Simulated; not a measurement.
**Two states of CdNi3N**

```
Cd Ni N
1.0
     3.82374    0.00000    0.00000
     0.00000    3.82374    0.00000
     0.00000    0.00000    3.82374
Cd Ni N
1 3 1
Direct
  0.00000 0.00000 0.00000
  0.00000 0.50000 0.50000
  0.50000 0.00000 0.50000
  0.50000 0.50000 0.00000
  0.50000 0.50000 0.50000
```

The numbers come from plane-wave PAW DFT: r2SCAN, with U_eff = 7.0 eV on Ni d, V = 1.18 eV between Ni d and N p within 2.294 Å (all-electron-ortho-atomic projectors), 500 eV, 6×6×6 Γ-centred k points, fermi-dirac occupations (width 0.0322 eV). Nothing was relaxed.

State A: Ni2 up, Ni3 down, Ni4 up (collinear spin). State B: Ni2 up, Ni3 up, Ni4 up, N5 down (collinear spin).

Q: Compare the two self-consistent states.

A: State B is lower by 16.4 meV an atom at zero smearing.

```csv
state,free energy (meV/atom),largest moment in a small sphere (μB),net moment (μB/cell),gap on mesh (eV),pressure (GPa),largest force (eV/Å)
A,16.3,0.69,0.69,metal,16.1,0.00
B,0.0,0.60,1.25,metal,13.8,0.00
```

Origin: a database entry at a rescaled volume. Caveats: another magnetic order, which this cell may not hold, can open a gap; atoms or cell far from equilibrium.

Cost: of two timed runs behind this (inputs of 5 atoms), the shorter took 66 s of wall time and the longer 2 min, on one thread (processor not recorded). The program was a development build.
